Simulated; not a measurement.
Crystal: NiO.

```
Ni O
1.0
     0.00000    2.08590    2.08590
     2.08590    0.00000    2.08590
     2.08590    2.08590    0.00000
Ni O
1 1
Direct
  0.00000 0.00000 0.00000
  0.50000 0.50000 0.50000
```

Base run:

- Program: an electronic-structure code
- Functional: LDA
- Potentials or basis: all-electron LAPW, scalar-relativistic
- Cutoff: 378 eV
- Density cutoff: 1513 eV
- Basis error allowed: 0.001 eV/atom
- k mesh: 11 × 11 × 11
- Occupations: fermi-dirac, width 0.05 eV
- Spin: collinear spin, ferromagnetic start
- Starting moments: [1.0, 0.0] μB

Its results: pressure -19.8 GPa; net moment -0.30 μB per cell; site moments Ni -0.26; O -0.04 μB.

**Question.** The run is repeated on the same cell with these changes: functional from LDA to r2SCAN. What comes out?

**Answer.** Pressure 2.5 GPa; net moment 2.00 μB per cell; site moments Ni +1.71; O +0.28 μB.

Caveats: a cell with one magnetic atom can't hold antiferromagnetic order, which such compounds often take (some runs).

Not every run made on this cell is shown here.

Wall-clock times with 2 atoms in the input: r2SCAN band structure, 30 s; LDA band structure, 56 s. They ran on 2 threads of Arm Neoverse V2. The times give a sense of scale, and aren't a controlled comparison. The hosts were shared with other jobs. The program was a development build.
